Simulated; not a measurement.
# What moves the pressure of La?

```yaml
crystal:
  lattice:
    - [-2.12383, 2.12383, 2.12383]
    - [2.12383, -2.12383, 2.12383]
    - [2.12383, 2.12383, -2.12383]
  atoms:
    - { symbol: La, position: [0.00000, 0.00000, 0.00000] }
```

The cell is the one relaxed in the Materials Project (mp-10023), not relaxed further here; entries there can be hypothetical.

Method: DFT, LDA, all-electron LAPW, scalar-relativistic.

Settings: a Γ-centred 11×11×11 k mesh, Fermi–Dirac smearing of 0.03 eV, basis error target 0.5 meV/atom, no spin polarisation.

Spin–orbit coupling is off unless a change turns it on.

In this reference run the pressure is -3.6 GPa (positive in compression). Each change below is made alone, on the same k mesh, with fractional coordinates held unless an atom is moved; x, y and z are the Cartesian axes.

**Question.** Order the changes by the shift of the pressure, most negative first.
A. functional r2scan
B. functional pbe
C. no relativity
D. spin-orbit coupling on
E. volume scaled by 0.98
F. volume scaled by 1.02

**Answer.** C (-1.5 GPa), F (-0.4 GPa), D (0.0 GPa), E (+0.4 GPa), B (+3.3 GPa), A (+3.7 GPa).

Timing: 7 timed runs behind this took 4.5 to 37 s of wall time each (median 6.1 s), on one thread of Intel Xeon Platinum 8488C (Sapphire Rapids), where recorded. Some hosts were shared with other jobs. The program was a development build.
